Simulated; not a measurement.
# 201Hg nuclear quadrupole resonance in HgTe

Cell: a computed structure from the Materials Project (it need not be an observed phase), atoms as given.

```yaml
crystal:
  lattice:
    - [4.65544, 0.00000, 0.00000]
    - [-2.32772, 4.03173, 0.00000]
    - [0.00000, 0.00000, 10.42319]
  atoms:
    - { symbol: Hg, position: [0.31614, 0.31614, 0.00000] }
    - { symbol: Hg, position: [0.00000, 0.68386, 0.66667] }
    - { symbol: Hg, position: [0.68386, 0.00000, 0.33333] }
    - { symbol: Te, position: [0.48557, 0.48557, 0.50000] }
    - { symbol: Te, position: [0.00000, 0.51443, 0.16667] }
    - { symbol: Te, position: [0.51443, 0.00000, 0.83333] }
```

Atoms are numbered from 1 in the order listed; like atoms form one site, named after its first atom.

Level of theory: DFT, PBE, plane waves and PAW, scalar-relativistic, 420 eV cutoff, Γ-centred 8×8×4 k-points, Fermi–Dirac smearing 0.01 eV.

201Hg: I = 3/2, Q = 387.0 mb (year-2017 value). Static lattice, zero field.

Problem. Predict the zero-field 201Hg lines of each site.

Solution. For I = 3/2 there is one line, ν = (|C_Q|/2)(1 + η²/3)^½.

| site | atoms | V_zz (10²¹ V/m²) | C_Q (MHz) | η | line frequencies (MHz) |
| --- | --- | --- | --- | --- | --- |
| Hg | 1, 2, 3 | -41.7 | -390 | 0.09 | 195.3 |

At Hg V_zz points along the line of its two bonds (within 1°).

Spin–orbit coupling is left out, which by the program's warning shifts gradients at and beside heavy atoms such as Hg by some per cent, and by up to a factor of two.

Run time: the run behind this (6 atoms in its input) took 48 s on one thread of Arm Neoverse V2, with a peak memory of 0.6 GiB. The command was `dft run input.yaml --threads 1 --pin off --max-ram 3072MiB --backend cpu --events-out ev --progress --plain --runs-dir out`. The host was shared with other jobs. The program was a development build.
